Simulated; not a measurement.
# Calculated with an electronic-structure code: HgF₂, settings compared

Run with:

```bash
dft run input.yaml --threads 1 --pin off --max-ram 2560MiB --backend cpu --events-out ev --progress --plain --runs-dir out
```

The input file (plane waves):

```yaml
crystal:
  lattice:
    - [0.0, 2.770447, 2.770447]
    - [2.770447, 0.0, 2.770447]
    - [2.770447, 2.770447, 0.0]
  atoms:
    - { symbol: Hg, position: [0.0, 0.0, 0.0] }
    - { symbol: F, position: [0.25, 0.25, 0.25] }
    - { symbol: F, position: [0.75, 0.75, 0.75] }
  symmetry: { tolerance: 0.0003 }
kpoints:
  mp_grid: { grid: [6, 6, 6], shift: [0, 0, 0] }
magnetization:
  spin_polarized: false
scf:
  occupations: { method: fermi_dirac }
hamiltonian:
  pseudopotentials: { kind: paw }
  xc: r2scan
basis:
  ecutwfc: 500
output:
  forces: true
  stress: true
  eigenvalues: true
```

Origin of the cell: a database entry, scaled a little.

The smearing width isn't typed, so it takes its default of 0.1 eV.

Output of this run (shortened):

```
SCF iter   1: F=—  HF=-15446.352703 eV  Δρ=1.32e-2  dr2=5.36e-2  dr2_τ=1.17e-1
SCF iter   2: F=—  HF=-15446.375333 eV  Δρ=7.74e-3  dr2=8.78e-3  dr2_τ=2.67e-3
SCF iter   3: F=—  HF=-15446.374068 eV  Δρ=2.92e-3  dr2=1.65e-3  dr2_τ=4.03e-4
SCF iter   4: F=—  HF=-15446.373996 eV  Δρ=1.09e-3  dr2=2.22e-4  dr2_τ=4.26e-5
SCF iter   5: F=—  HF=-15446.373977 eV  Δρ=1.68e-4  dr2=4.86e-6  dr2_τ=1.22e-6
SCF iter   6: F=—  HF=-15446.373978 eV  Δρ=3.27e-5  dr2=3.37e-7  dr2_τ=3.20e-8
SCF iter   7: F=-15446.373978 eV  HF=-15446.373978 eV  Δρ=3.11e-6  dr2=2.76e-9  dr2_τ=2.50e-10
SCF 1 converged in 7 iterations: F = -15446.373978 eV  dr2 = 2.76e-9
SCF converged after 7 iterations
Free energy (F): -15446.373978 eV
Harris-Foulkes:  -15446.373978 eV  (|F-HF|=9.04e-10)
Internal energy: -15446.373903 eV  (E = F + TS)
E sigma→0 (E₀):  -15446.373940 eV
Entropy (-TS):   -0.000076 eV (-0.025 meV/atom)
Fermi energy:    7.381867 eV
--- Per-component energies (eV) ---
  E_band       = -521.253725
  E_kinetic    = 1016.025880
  E_local      = -3829.842417  (includes V_loc(G=0)·N_el)
  E_nonlocal   = 225.693396
  E_hartree    = 1572.531940
  E_xc         = -363.402962
  E_vxc        = -516.032600  (∫ρ·V_xc dr)
  E_paw        = -10378.000326  (= ΣΔE_a)
  E_vpaw       = -597.934074  (= ΣTr[D̂ρ^β])
  E_aug_tail   = 0.002229  (compensation charges beyond the density's cutoff)
  E_vtau       = 35.771712  (kinetic-family band-sum trace: ∫τ·v_τ [+ j·A + Jᵃ·Aᵃ] dr)
  E_ewald      = -3689.169932
  E_core_change = -0.211711  (= ΣΔE_core)
  E_smearing   = -0.000076  (= −TS)
  Σ components = -15446.373978   (vs F -15446.373978, Δ=0.00e0)
--- Forces (eV/Å), atoms counted from 1 ---
  atom   1  Hg    -0.000000     0.000000     0.000000
  atom   2  F      0.000000     0.000000    -0.000000
  atom   3  F      0.000000     0.000000     0.000000
  max |Σ_I F_I| component: 1.39e-17 eV/Å
--- Stress (GPa, compression-positive) ---
        0.366496       0.000000      -0.000000
       -0.000000       0.366496       0.000000
       -0.000000       0.000000       0.366496
  P = ⅓ Tr σ = 0.3665 GPa (3.665 kbar)
```

The same input was run again with these changes:

1. `scf.occupations.method` fermi_dirac → tetrahedron_uncorrected; `hamiltonian.pseudopotentials` { kind: paw } → { kind: nc }
2. `basis.ecutrho_ratio` default → 12
3. `scf.n_extra_bands` default → 16
4. `scf.convergence.dr2_threshold` default → 1.0e-11; `scf.mixing.preconditioner` default → kerker_dos; `crystal.symmetry` { tolerance: 0.0003 } → { detect: false }

```tsv
run	end	SCF iterations	P (GPa)	max force component (eV/Å)	moment (μB)	ΔE(σ→0) (meV/atom)
base	converged	7	0.37	0.000	–	0
1	converged	8	3.86	0.000	–	–
2	converged	7	0.37	0.000	–	0.00
3	converged	7	0.37	0.000	–	0.00
4	converged	9	0.37	0.000	–	0.00
```

Energies are compared only where functional, datasets, charge and starting cell are the same.

Caveats of the base run: no spin-orbit coupling, though heavy elements are present.

Run 1: the cutoff lies below the datasets' advice.

The base run ran for 2.2 s on 1 thread of Arm Neoverse V2, with other jobs on the host, peak memory 0.39 GiB, from the program's own first density.
